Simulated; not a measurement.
# CuNiAu: the effect of fixed moment

Crystal: CuNiAu.

```
Au Cu Ni
1.0
     2.74582    0.00000    0.00000
    -1.37291    2.37795    0.00000
     0.00000    0.00000    6.34098
Au Cu Ni
1 1 1
Cartesian
  0.0000 1.5853 6.3274
  0.0000 0.0000 2.2252
  1.3729 0.7927 4.1294
```

The cell comes from a database or a generator and needn't be the stable form of this composition.

Alike in all runs:

| Quantity | Value |
| --- | --- |
| Program | unnamed code |
| Task | single point |
| Functional | PBEsol |
| Potentials or basis | built-in PAW |
| Cutoff | 420 eV (not typed: the program's choice for these potentials) |
| k mesh | 9 × 9 × 4 |
| Occupations | fermi-dirac, width 0.05 eV |

```tsv
fixed moment	spin	starting moments	energy over the lowest run (meV/atom)	pressure (GPa)
0	collinear spin, program default start	-	0.0	-7.1
0.4	collinear spin, ferromagnetic start	[0.0, 0.15, 0.25] μB	0.5	-6.8
0.8	collinear spin, ferromagnetic start	[0.0, 0.3, 0.5] μB	20.5	-6.2
1.2	collinear spin, ferromagnetic start	[0.0, 0.45, 0.75] μB	67.8	-5.5
1.6	collinear spin, ferromagnetic start	[0.0, 0.6, 1.0] μB	150.4	-4.3
2	collinear spin, ferromagnetic start	[0.0, 0.75, 1.25] μB	261.8	-3.2
2.4	collinear spin, ferromagnetic start	[0.0, 0.9, 1.5] μB	420.4	-1.7
3.2	collinear spin, ferromagnetic start	[0.0, 1.2, 2.0] μB	?	?
```

Task: What does the run with fixed moment 3.2 give?

Result: Energy over the lowest run 847.1 meV/atom; pressure 1.7 GPa.

Worked out: A parabola through the other rows of the energy over the lowest run, of slope 563 meV/atom per unit of fixed moment there, extrapolates to 802.9 meV/atom, against the run's 847.1. A parabola through the other rows of the pressure, of slope 5.09 GPa per unit of fixed moment there, extrapolates to 1.9 GPa, against the run's 1.7.

Caveats: the total moment is fixed, so each spin has its own Fermi level; the PAW data sets come from PBE, with cores solved anew for the run's functional, which leaves a small shift of forces and pressure; the thresholds are loose for stress.

Time and hardware: 8 timed runs behind this (PBEsol single point; inputs of 3 atoms) needed 10 to 25 s of wall time each (median 21 s), on 2 threads of Intel Xeon at 2.5 GHz (Skylake/Cascade Lake). Launch command: `dft run input.yaml --threads 2 --pin off --max-ram 5632MiB --backend cpu --events-out ev --progress --plain --runs-dir out`. The hosts were shared, so the times are rough. The program was a development build.
